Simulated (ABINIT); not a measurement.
An input for ABINIT 10.8.3 (patched build) (HfS2):

Contents of run.abi:

```
ndtset 4

pp_dirpath "./"
pseudos "Hf.upf, S.upf"

acell 3*1.0 Angstrom
rprim
     3.6396641800     0.0000000000     0.0000000000
    -1.8198320900     3.1520416411     0.0000000000
     0.0000000000     0.0000000000     6.0555624700
ntypat 2
znucl 72 16
natom 3
typat 1 2 2
xred
            0.0            0.0            0.0
            1/3            2/3   0.2360479500
            2/3            1/3   0.7639520500

ecut 25.0

kptopt 1
ngkpt 4 4 3
nshiftk 1
shiftk 0.0 0.0 0.0
istwfk *1

ixc 11

occopt 1

nspinor 2
nspden 1
so_psp 2*1

nstep 80
diemac 6.0

iomode 3
prteig 0
prtebands 0

nband1 24
tolvrs1 1.0e-12
prtden1 1
prtwf1 0

iscf2 -2
getden2 1
nband2 272
nbdbuf2 24
tolwfr2 1.0e-12
nstep2 120
prtden2 0

optdriver3 3
getwfk3 2
nband3 248
ecuteps3 7.0
ecutwfn3 16.0
inclvkb3 0
gwcalctyp3 1
nfreqim3 12

optdriver4 4
getwfk4 2
nband4 248
ecuteps4 7.0
ecutsigx4 25.0
ecutwfn4 25.0
symsigma4 1
getscr4 3
gwcalctyp4 1
nomegasi4 10
omegasimax4 20.0 eV
gw_qprange4 0
```

Potentials or basis: PseudoDojo NC FR PBE v0.4 standard.

Run with:

```bash
$ mpirun --bind-to none -np 4 abinit run.abi > log 2>&1
```

Does this run start?

The run stopped without a result. It printed:

run.abo:

```text
.Version 10.8.3 of ABINIT
 DATASET    1 : space group P-3 m 1 (#164); Bravais hP (primitive hexag.)
================================================================================
 Values of the parameters that define the memory need for DATASET  1.
     intxc =       0    ionmov =       0      iscf =       7    lmnmax =      26
     lnmax =      26     mgfft =      54  mpssoang =       7    mqgrid =    3001
     natom =       3  nloc_mem =       1    nspden =       1   nspinor =       2
    nsppol =       1      nsym =      12    n1xccc =    2501    ntypat =       2
    occopt =       1   xclevel =       2
       mpw =        2846          nfft =       55296          nkpt =           9
[... 177 lines left out ...]

 chkinp: Checking input parameters for consistency, jdtset=   4.

--- !ERROR
message: |
    analytic-continuation, model GW with nspinor 2 are not implemented
...

Checking consistency of input data against itself revealed some problem(s).
So, stopping. The details of the problem(s) are given in the error file or the standard output file (= "log" file).
In parallel, the details might not even be printed there. Then, try running in sequential to see the details.

--- !ERROR
message: |
    Checking consistency of input data against itself gave 1 inconsistency.
    The details of the problem can be FOUND ABOVE (or in output or log file).
    In parallel, the details might not even be printed there. Then, try running in sequential to see the details.
...

--- !ERROR
message: |
    Checking consistency of input data against itself gave 1 inconsistency.
    The details of the problem can be FOUND ABOVE (or in output or log file).
    In parallel, the details might not even be printed there. Then, try running in sequential to see the details.
...
```

The ABINIT run behind this (3 atoms in its input) lasted 0.41 s of wall time on 4 MPI ranks of Arm Neoverse V2. The host was shared with other jobs.
